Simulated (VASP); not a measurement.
PbI2:

```
Pb I
1.0
     4.55500    0.00000    0.00000
    -2.27750    3.94475    0.00000
     0.00000    0.00000    6.97700
Pb I
1 2
Cartesian
  0.0000 0.0000 0.0000
  2.2775 1.3149 5.1281
  0.0000 2.6298 1.8489
```

Base run:

```yaml
Program: VASP 6.6.1
Functional: PBEsol
Potentials_or_basis: VASP PAW PBE potentials, release 64 (Pb_d, I)
Cutoff: 520 eV
k_mesh: 8 × 8 × 4
Occupations: gaussian, width 0.02 eV
Spin: no spin polarisation
```

Its results: band gap on the k mesh 2.12 eV, direct.

Q: The run is repeated on the same cell with these changes: functional from PBEsol to PBE. What comes out?

A: Band gap on the k mesh 2.22 eV, direct.

Caveats: spin-orbit coupling is left out, which as a rule narrows the gap of such compounds by several tenths of an eV.

Of two timed runs behind this (inputs of 3 atoms), the shorter took 5.8 min of wall time and the longer 6.4 min, on one MPI rank of Intel Xeon Platinum 8488C (Sapphire Rapids). The hosts were shared with other jobs.
